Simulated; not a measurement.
Before relaxation, CO put at a top F site (CaF₂, Fm-3m (No. 225), (1 1 0) face):

```
CELL_PARAMETERS angstrom
3.83306 0.00000 0.00000
0.00000 5.42076 0.00000
0.00000 0.00000 25.89959
ATOMIC_POSITIONS crystal
Ca 0.50000 0.50000 0.32819
F 0.00000 0.75000 0.32819
F 0.00000 0.25000 0.32819
Ca 0.00000 0.00000 0.40219
F 0.50000 0.25000 0.40219
F 0.50000 0.75000 0.40219
Ca 0.50000 0.50000 0.47950
F 0.00000 0.74841 0.47591
F 0.00000 0.25159 0.47591
Ca 0.00000 0.00000 0.54421
F 0.50000 0.23751 0.55070
F 0.50000 0.76249 0.55070
C 0.50000 0.23751 0.60398
O 0.50000 0.23751 0.64838
```

Theory: DFT PBEsol, scalar-relativistic, plane waves, PAW. Cutoff 420 eV; k points 7×5×1 on the computed 14-atom cell (Γ-centred); Gaussian smearing, width 0.05 eV; no spin polarisation. A dipole correction removes the field between periodic images along c.

Atoms 1, 2, 3, 4, 5, 6 (counted from 1) are held. The cell is fixed. Force threshold 0.03 eV/Å.

```tsv
step	E − E_final (eV)	largest force (eV/Å)
1	6.639	11.330
2	4.296	10.687
3	1.726	4.885
4	0.855	2.106
5	0.500	3.446
6	0.289	2.920
7	0.141	1.845
8	0.071	0.900
9	0.036	0.145
10	0.022	0.163
11	0.020	0.127
12	0.017	0.078
13	0.089	3.442
14	0.015	0.130
15	0.013	0.296
16	0.010	0.023
17	0.010	0.023
18	0.006	0.150
19	0.009	0.988
20	0.004	0.030
21	0.003	0.145
22	0.002	0.418
23	0.001	0.239
24	0.001	0.038
25	0.000	0.026
26	0.000	0.081
27	0.000	0.026
28	0.000	0.027
```

Q: What is the final structure?

A:
```yaml
crystal:
  lattice:
    - [3.83306, 0.00000, 0.00000]
    - [0.00000, 5.42076, 0.00000]
    - [0.00000, 0.00000, 25.89959]
  atoms:
    - { symbol: Ca, position: [0.50000, 0.50000, 0.32819] }
    - { symbol: F, position: [0.00000, 0.75000, 0.32819] }
    - { symbol: F, position: [0.00000, 0.25000, 0.32819] }
    - { symbol: Ca, position: [0.00000, 0.00000, 0.40219] }
    - { symbol: F, position: [0.50000, 0.25000, 0.40219] }
    - { symbol: F, position: [0.50000, 0.75000, 0.40219] }
    - { symbol: Ca, position: [0.50000, 0.49985, 0.47921] }
    - { symbol: F, position: [0.00000, 0.74788, 0.47588] }
    - { symbol: F, position: [0.00000, 0.25030, 0.47609] }
    - { symbol: Ca, position: [0.00000, 0.99821, 0.54466] }
    - { symbol: F, position: [0.50000, 0.23943, 0.55059] }
    - { symbol: F, position: [0.50000, 0.76235, 0.55022] }
    - { symbol: C, position: [0.50000, 0.29333, 0.65881] }
    - { symbol: O, position: [0.50000, 0.49814, 0.66758] }
```

The end is the local minimum or symmetric point that this start leads to. The slab is only 5.7 Å thick, so the energy isn't converged with thickness.

Cost: 1 run of about 12 core-minutes, on Intel Xeon 6975P-C (Granite Rapids) (shared hosts).